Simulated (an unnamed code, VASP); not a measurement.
## Two plane-wave programs on LiHS

INCAR

```
PREC     = Accurate       # precision mode
ENCUT    = 520            # plane-wave cutoff, eV
EDIFF    = 1E-8           # SCF threshold, eV
ISMEAR   = 0              # smearing method
SIGMA    = 0.01           # smearing width, eV
LREAL    = False          # projectors in reciprocal space
LASPH    = True           # aspherical terms in the spheres
NELM     = 100            # most SCF steps
ALGO     = Normal         # electronic algorithm
ISIF     = 2              # what is computed and relaxed
LWAVE    = False          # write WAVECAR
LCHARG   = False          # write CHGCAR
GGA      = PS             # functional
LEFG     = True         
NBANDS   = 19             # bands
```

KPOINTS

```
Automatic mesh
0
Gamma
  2 3 3
```

Contents of POSCAR:

```
LiHS
1.0
    6.1568700000      0.0000000000      0.0000000000
    0.0000000000      2.8092000000      2.7573900000
    0.0000000000     -2.8092000000      2.7573900000
Li H S
2 2 2
Direct
    0.5053200000      0.4776700000      0.4394600000
    0.0106500000      0.5209500000      0.5180700000
    0.2422000000      0.1254400000      0.0001400000
    0.7350100000      0.9820600000      0.0773500000
    0.7594000000      0.0307100000      0.4779200000
    0.2486400000      0.4225600000      0.9538400000
```

Input for the unnamed code:

```yaml
crystal:
  lattice:
    - [6.15687, 0.0, 0.0]
    - [0.0, 2.8092, 2.75739]
    - [0.0, -2.8092, 2.75739]
  atoms:
    - { symbol: Li, position: [0.50532, 0.47767, 0.43946] }
    - { symbol: Li, position: [0.01065, 0.52095, 0.51807] }
    - { symbol: H, position: [0.2422, 0.12544, 0.00014] }
    - { symbol: H, position: [0.73501, 0.98206, 0.07735] }
    - { symbol: S, position: [0.7594, 0.03071, 0.47792] }
    - { symbol: S, position: [0.24864, 0.42256, 0.95384] }
basis:
  ecutwfc: 470.0
kpoints:
  mp_grid: { grid: [2, 3, 3] }
hamiltonian:
  xc: pbesol
  pseudopotentials: { kind: paw }
scf:
  occupations: { method: fixed }
output:
  write_density: true
  efg: {}
  forces: true
```

Alike in both runs: task electric field gradients; functional PBEsol; k mesh 2 × 3 × 3; no spin polarisation.

|  | VASP | unnamed code |
| --- | --- | --- |
| version | VASP 6.6.1 | unnamed code |
| potentials or method | VASP PAW PBE potentials, release 64 (Li_sv, H, S) | plane waves, PAW |
| plane-wave cutoff (eV) | 520 | 470 |
| occupations | gaussian, width 0.01 eV | fixed |
| valence electrons in the cell | 20 | 20 |

VASP gave:

| Property | Result |
| --- | --- |
| rms of the force components (eV/Å) | 2.345 |

Question: Which values does the unnamed code return?

Answer: rms of the force components (eV/Å): 2.394.

Atom by atom the forces differ by 0.059 eV/Å (rms over components).

Caveats: the k mesh is coarse (spacing up to 0.53 Å⁻¹), so the values aren't converged; the PAW data sets were made with another functional, which shifts forces and pressure a little (VASP). A k mesh can miss the band edges.

Time and hardware:

|  | unnamed code | VASP |
| --- | --- | --- |
| wall time | 1.6 s | not given |
| run on | 1 thread | 1 core |
| processor | Arm Neoverse V2 | Intel Xeon 6975P-C (Granite Rapids) |
| launch command | `dft run input.yaml --threads 1 --pin off --max-ram 3072MiB --backend cpu --events-out ev --progress --plain --runs-dir out` | `mpirun -np 1 vasp_std > vasp.out` |

Each run was timed once on a host shared with other jobs, which can slow it. A run may also have computed things that aren't shown. The unnamed code was a development build.
